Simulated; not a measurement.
**Notes on ScAs**

```
CELL_PARAMETERS angstrom
0.00000 2.73245 2.73245
2.73245 0.00000 2.73245
2.73245 2.73245 0.00000
ATOMIC_POSITIONS crystal
Sc 0.00000 0.00000 0.00000
As 0.50000 0.50000 0.50000
```

The numbers come from plane-wave PAW DFT: r2SCAN, no spin polarisation, 500 eV, 8×8×8 Γ-centred k points, gaussian occupations (width 0.0594 eV). Nothing was relaxed.

Question: What does the stress say?

Answer: The pressure is 0.5 GPa (compression positive), so with the atoms held at these fractions the cell is close to zero pressure.

Question: Give the Bader charges.

Answer: Bader charges in e: Sc +1.67, As -1.67. In the mean Sc gives up most and As takes most.

Question: Describe some of the short contacts.

Answer: Sc–As at 2.73 Å: least valence density 0.27 e/Å³ and ELF 0.24 there. These are pseudo-fields; inside the PAW spheres they differ from the all-electron ones.

Question: Metal or insulator?

Answer: It is a metal, with about 0.15 states/eV a cell as the mean within 0.25 eV of the Fermi level, mostly As p (51 %) and Sc d (46 %).

Origin: a database entry at a rescaled volume.

Time and hardware: the run behind this (2 atoms in its input) needed 11 s of wall time on one thread (processor not recorded). The program was a development build.
